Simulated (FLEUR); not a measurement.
## Sn2Pt: band structure with LDA

Sn2Pt:

```
Pt Sn
1.0
     0.00000    3.21250    3.21250
     3.21250    0.00000    3.21250
     3.21250    3.21250    0.00000
Pt Sn
1 2
Direct
  0.00000 0.00000 0.00000
  0.75000 0.75000 0.75000
  0.25000 0.25000 0.25000
```

* Program: FLEUR MaX-R8.1 (later development tree)
* Task: band structure
* Functional: LDA
* Potentials or basis: all-electron
* Basis: FLAPW
* Kmax: 4.52 1/bohr
* k mesh: 5 × 5 × 5
* Occupations: fermi-dirac, width 0.05 eV
* Spin: spin-orbit coupling, no magnetisation
* Gmax: 14 1/bohr
* Muffin-tin radii: Pt 2.65, Sn 2.17 bohr
* lmax: Pt 10, Sn 9
* lnonsphr: Pt 10, Sn 9
* Local orbitals a species: Pt 5, Sn 5
* Max iterations: 60
* Mixing factor: 0.05
* Mixer: Anderson
* Mixer history: 15
* Density convergence: 1e-05 me/bohr^3

The band gap along the path is none (metal or under the smearing width) and the valence electrons inside the program's atomic spheres are Pt 17.16; Sn 19.04 (radii Pt 2.65, Sn 2.17 bohr).

Levels at the corners of the path, in eV from the Fermi level:
```tsv
point	band 60	band 61	band 62	band 63	band 64	band 65
Γ	1.86	2.39	2.39	2.39	2.39	2.40
X	-3.35	-3.32	-3.32	-0.59	-0.59	2.09
W	-3.23	-2.17	-2.17	2.09	2.09	2.17
K	-2.83	-2.24	-2.24	0.28	0.28	3.59
Γ	1.86	2.39	2.39	2.39	2.39	2.40
L	-0.99	-0.33	-0.33	0.68	0.68	0.88
U	-2.83	-2.24	-2.24	0.28	0.28	3.59
W	-3.23	-2.17	-2.17	2.09	2.09	2.17
L	-0.99	-0.33	-0.33	0.68	0.68	0.88
K	-2.83	-2.24	-2.24	0.28	0.28	3.59
U	-2.83	-2.24	-2.24	0.28	0.28	3.59
X	-3.35	-3.32	-3.32	-0.59	-0.59	2.09
```

Core levels (eV from the Fermi level):
```csv
atom,levels
1 Pt,"1s1/2 -78249.6, 2s1/2 -13735.3, 2p1/2 -13167.0, 2p3/2 -11439.6, 3s1/2 -3223.8, 3p1/2 -2968.5, 3p3/2 -2588.8, 4s1/2 -690.2, 3d3/2 -2162.7, 3d5/2 -2080.8, 4p1/2 -581.9, 4p3/2 -491.2, 4d3/2 -313.7, 4d5/2 -296.9, 4f5/2 -69.8, 4f7/2 -66.3"
2 Sn,"1s1/2 -28957.3, 2s1/2 -4367.6, 2p1/2 -4081.7, 2p3/2 -3851.4, 3s1/2 -838.9, 3p1/2 -722.6, 3p3/2 -680.5, 3d3/2 -474.2, 3d5/2 -465.5"
3 Sn,"1s1/2 -28957.3, 2s1/2 -4367.6, 2p1/2 -4081.7, 2p3/2 -3851.4, 3s1/2 -838.9, 3p1/2 -722.6, 3p3/2 -680.5, 3d3/2 -474.2, 3d5/2 -465.5"
```

It took 4.8 min on 1 thread of Arm Neoverse V2 (shared host), peak memory 0.17 GiB.

Caveat: spin-orbit coupling is added in second variation on a limited number of bands.
